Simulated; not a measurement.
## InCl2 — ¹¹⁵In NMR of the central transition

Cell: a computed structure from the Materials Project (it need not be an observed phase), taken as it stands.

```cif
data_InCl2
_symmetry_space_group_name_H-M 'Pnna'
_symmetry_Int_Tables_number 52
_cell_length_a 7.7104
_cell_length_b 9.9209
_cell_length_c 9.9426
_cell_angle_alpha 90.000
_cell_angle_beta 90.000
_cell_angle_gamma 90.000
loop_
_atom_site_label
_atom_site_type_symbol
_atom_site_symmetry_multiplicity
_atom_site_Wyckoff_symbol
_atom_site_fract_x
_atom_site_fract_y
_atom_site_fract_z
In1 In 4 c 0.2500 0.0000 0.1862
In5 In 4 d 0.6883 0.2500 0.2500
Cl9 Cl 8 e 0.0006 0.0474 0.3194
Cl17 Cl 8 e 0.3400 0.1865 0.0522
```

One atom of each set is listed.

All values are calculated (DFT, r2SCAN, plane waves and PAW, scalar-relativistic, 500 eV cutoff, Γ-centred 5×4×4 k-points, Fermi–Dirac smearing 0.05 eV), not measured.

¹¹⁵In has I = 9/2 and Q = 772.0 mb (Pyykkö 2018); at 14.1 T its Larmor frequency is ν₀ = 132.3 MHz (from the bare nuclear moment; shielding lowers the observed one by a per cent or two). Only the quadrupole interaction is simulated: positions count from each site's isotropic chemical shift, and shift anisotropy, dipolar and J coupling are left out.

Question: Give C_Q, η, the quadrupolar product P_Q = |C_Q|(1 + η²/3)^½, the second-order isotropic shift and the breadth of the pattern (static powder) for each In site.

Answer: 

| site | first shell | C_Q (MHz) | η | P_Q (MHz) | δ_QIS (ppm) | breadth (kHz) |
| --- | --- | --- | --- | --- | --- | --- |
| In1 | 4 Cl at 2.38 Å | -72.3 | 0.06 | 72.4 | -415 | 302 |
| In5 | 8 Cl at 3.21–3.39 Å | -18.7 | 0.55 | 19.6 | -30.4 | 28.5 |

δ_QIS = −(ν_Q²/30ν₀²)[I(I+1) − 3/4](1 + η²/3) × 10⁶ ppm with ν_Q = 3|C_Q|/[2I(2I−1)]; it falls as 1/B₀² in ppm, and the breadth as 1/B₀ in kHz.

Without spin–orbit coupling (the program notes it for In) the gradients can shift by some per cent, and by up to a factor of two, as the program warns.

Hardware: 2 threads of Arm Neoverse V2 (aarch64; 8 cores open to the job, memory cap 5.0 GiB, no GPU), a shared host with a load of 0.5 a core. Wall time 3.7 min, CPU time 7.3 min, peak memory 4.3 GiB.
